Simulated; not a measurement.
## AgI (Iodargyrite) under changes of volume

One of the cells (34.302 Å³/atom); the others are scaled copies at fixed shape and fractional positions:

```xyz
4
Lattice="4.5900 0.0000 0.0000 -2.2950 3.9751 0.0000 0.0000 0.0000 7.5200" Properties=species:S:1:pos:R:3 pbc="T T T"
I     0.0000    2.6500    3.7600
I     2.2950    1.3250    0.0000
Ag    0.0000    2.6500    0.9776
Ag    2.2950    1.3250    4.7376
```

| Quantity | Value |
| --- | --- |
| Program | unnamed code |
| Functional | PBE |
| Potentials or basis | built-in PAW |
| Cutoff | 420 eV (not typed: the program's choice for these potentials) |
| k mesh | 7 × 7 × 4 |
| Occupations | fermi-dirac, width 0.05 eV |
| Spin | no spin polarisation |

```csv
volume (Å³/atom),energy over the lowest point (meV/atom),pressure (GPa),largest force (eV/Å)
32.243,50.14,4.4,0.104
32.929,33.51,3.4,0.096
33.616,20.73,2.6,0.089
34.302,?,?,?
34.988,4.98,1.2,0.076
35.674,1.30,0.6,0.070
36.360,0.00,0.0,0.064
```

Question: What does the run at 34.302 Å³/atom give?

Answer: Energy over the lowest point 11.34 meV/atom; pressure 1.8 GPa; largest force 0.082 eV/Å.

Worked out: A Birch-Murnaghan fit of order 3 (a polynomial in V^(-2/3)) to the other rows has its minimum at 36.43 Å³/atom, just outside them, with B0 = V·E''(V) = 26 GPa and B' = 5.3 at fixed shape and positions, which overstates the stiffness. It gives 11.34 meV/atom at 34.302 Å³/atom, against the run's 11.34, and -dE/dV = 1.8 GPa, against 1.8.

Energies are extrapolated to zero smearing.

Run times: 7 timed runs behind this (PBE single point; inputs of 4 atoms) took 9.6 to 26 s of wall time each (median 14 s), on one thread of Intel Xeon at 2.3 GHz. Launch command: `dft run input.yaml --threads 1 --pin off --max-ram 3584MiB --backend cpu --events-out ev --progress --plain --runs-dir out`. The hosts were shared, and the program was a development build.
